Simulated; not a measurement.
**Two runs on TaN**

The cell is the one relaxed in the Materials Project (mp-1459), not relaxed further here; entries there can be hypothetical.

First run: DFT, r2SCAN, all-electron LAPW, scalar-relativistic.

Command: `dft run input.yaml --threads 1 --pin off --max-ram 2048MiB --backend cpu --events-out ev --progress --plain --runs-dir out` The run took 61 s on 1 thread of Arm Neoverse V1, on a shared host, peak memory 0.53 GiB.

```yaml
crystal:
  lattice:
    - [2.9399421781, 0.0, 0.0]
    - [-1.4699710891, 2.5460646119, 0.0]
    - [0.0, 0.0, 2.89017508]
  atoms:
    - { symbol: Ta, position: [0.0, 0.0, 0.5] }
    - { symbol: "N", position: [0.6666666667, 0.3333333333, 0.0] }
kpoints:
  mp_grid: { grid: [13, 13, 11] }
scf:
  occupations: { method: fermi_dirac, width: 0.05 }
hamiltonian:
  xc: r2scan
  pseudopotentials:
    kind: all_electron
    lapw: { basis_error: 0.001 }
    nuclear_model: point
output:
  forces: true
  stress: true
  eigenvalues: true
```

Result: converged; pressure -1.54 GPa; no gap on the k mesh; 9 SCF iterations.

Spin–orbit coupling is left out, though it moves levels of the heavy atoms by tenths of an eV or more.

A second input differs as follows:

```diff
@@ -10,5 +10,6 @@
   mp_grid: { grid: [13, 13, 11] }
 scf:
-  occupations: { method: fermi_dirac, width: 0.05 }
+  occupations: { method: gaussian, width: 5.0 }
+  max_iter: 75
 hamiltonian:
   xc: r2scan
```

**Question.** What is wrong with it, and what does the program do?

**Answer.** The fault is a smearing of electronvolts. The run converged; energy at zero smearing +492.8 meV/atom from the first run; pressure 44.7 GPa; no gap on the k mesh; 8 SCF iterations. Such numbers aren't properties of the crystal. The log ends:
```
  atom   2  N      0.00000000     0.00000000    -0.00000000
  max |Σ_I F_I| component: 3.70e-17 eV/Å
--- Stress (GPa, compression-positive) ---
       44.643577       0.000000       0.000000
        0.000000      44.643577      -0.000000
        0.000000      -0.000000      44.741638
  P = ⅓ Tr σ = 44.6763 GPa (446.763 kbar)
--- Band table (eV; the first three rows and the last of 126) ---
  k-point 0: bands = ["-377.1133", "-377.1110", "-377.1110", "-357.0361", "-195.2277", "-195.2277", "-195.2158", "-195.2158", "-195.2107", "-44.4810", "-10.1621", "-9.9844", "-9.9844", "5.2774", "5.3655", "5.3655", "5.3668", "5.3668", "5.3750", "5.4277", "6.5652", "20.5285", "20.5285", "21.1946", "22.0990", "27.7785", "29.1400", "29.1400", "29.8586", "29.8586", "39.0164", "42.3037", "42.3037", "44.7134", "48.8674", "48.8674", "51.1866", "56.0169", "60.9401", "60.9401", "63.8594"]
  k-point 1: bands = ["-377.1133", "-377.1110", "-377.1110", "-357.0361", "-195.2277", "-195.2277", "-195.2158", "-195.2158", "-195.2107", "-44.4768", "-10.2440", "-9.9778", "-9.9778", "5.2866", "5.3632", "5.3632", "5.3700", "5.3701", "5.3701", "5.4277", "6.7276", "20.3626", "20.5969", "20.5969", "22.8384", "28.0793", "28.2555", "28.2555", "30.4304", "30.4304", "39.3895", "42.4517", "42.4517", "43.8759", "49.5691", "49.5691", "52.0394", "54.8505", "60.8231", "60.8231", "63.7724"]
  k-point 2: bands = ["-377.1133", "-377.1110", "-377.1110", "-357.0361", "-195.2277", "-195.2277", "-195.2158", "-195.2158", "-195.2107", "-44.4657", "-10.4582", "-9.9602", "-9.9602", "5.3036", "5.3568", "5.3587", "5.3587", "5.3775", "5.3775", "5.4278", "7.1870", "19.0502", "20.7833", "20.7833", "24.0293", "27.1222", "27.1222", "28.8500", "30.6392", "30.6392", "40.2519", "42.3838", "43.1978", "43.1978", "51.3361", "51.3361", "51.3470", "54.3746", "60.2977", "60.2977", "63.3378"]
  k-point 125: bands = ["-377.1133", "-377.1110", "-377.1110", "-357.0361", "-195.2277", "-195.2277", "-195.2158", "-195.2158", "-195.2107", "-44.3393", "-10.7797", "-10.6766", "-10.5156", "5.2886", "5.3590", "5.3595", "5.3689", "5.3789", "5.3827", "5.4037", "8.5596", "16.9630", "18.4820", "21.0337", "24.8400", "30.2359", "30.7077", "32.3240", "33.1992", "35.4391", "37.5416", "38.8646", "40.0595", "43.8128", "51.0223", "54.1496", "54.9053", "55.8074", "58.1948", "59.7134", "60.2893"]
```
